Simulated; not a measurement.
## AlN (P6_3mc), ideal shear of a crystal plane

Level of theory: DFT PBE, scalar-relativistic, plane waves, PAW. The runs took a 420 eV cutoff, a Γ-centred 8×8×3 mesh and Gaussian smearing (0.05 eV). No spin polarisation. Energies are free energies at this smearing, counted from the undisturbed cell; pressure is positive in compression.

Reference structure (relaxed at this level):

```xyz
8
Lattice="-3.1302 0.0000 0.0000 -1.5651 -2.7109 0.0000 0.0000 0.0000 10.0360" Properties=species:S:1:pos:R:3 pbc="T T T"
Al   -1.5651   -0.9036    9.0787
Al   -1.5651   -0.9036    4.0607
Al   -3.1302   -1.8072    1.5517
Al   -3.1302   -1.8072    6.5697
N    -1.5651   -0.9036    0.9573
N    -1.5651   -0.9036    5.9753
N    -3.1302   -1.8072    3.4663
N    -3.1302   -1.8072    8.4843
```

The cut lies on the cell's a–b face, a (0 0 1) plane (indices in the standard cell, whose axes needn't be the Cartesian ones shown) of area 8.49 Å², between layers 1.91 Å apart. Vector c is tilted by f times 1·a + 0·b (length 3.130 Å) with the atoms' Cartesian places fixed: one unrelaxed fault a cell. The traction is dγ/du, the slope of γ against the slip u in Å. Some rows repeat others by symmetry and weren't run.

| f | γ (mJ/m²) | traction (GPa) |
| --- | --- | --- |
| 0.0000 | 0 | 0.0 |
| 0.1000 | 214 | 13.5 |
| 0.2000 | 824 | 24.6 |
| 0.3000 | 1674 | 27.9 |
| 0.4000 | 2437 | 18.8 |
| 0.5000 | 2747 | 0.0 |
| 0.6000 | 2437 | -18.8 |
| 0.7000 | 1674 | -27.9 |
| 0.8000 | 824 | -24.6 |
| 0.9000 | 214 | -13.5 |

Q: Read off the first barrier and the stress needed to climb it, and compare with Frenkel's sinusoid.

A: The first sampled maximum lies at f = 0.500, a slip of 1.57 Å, with γ ≈ 2747 mJ/m², which stands in for the unstable fault energy γ_us, and the steepest sampled slope before it is 27.9 GPa. A sinusoid γ = γ_us sin²(πu/λ) with its maximum there has λ = 3.13 Å and a largest slope πγ_us/λ = 27.6 GPa (1 mJ/m² per Å = 0.01 GPa). The stand-in is too high: the stress and forces give a traction of 6.1 GPa across the line at this point, so it is no saddle, and slip that bends off the line crosses lower.

Q: Is there a metastable fault on this line?

A: Apart from points where γ returns to about zero, no local minimum shows among the samples, so at this sampling the line offers no fault for a dislocation to split on; a fault can still lie off the line.

The cut is rigid; relaxing the faces lowers these energies and usually the stresses.

Cost: 6 runs of about 0.62 core-minutes in all, on Intel Xeon Platinum 8581C (Emerald Rapids) (shared hosts).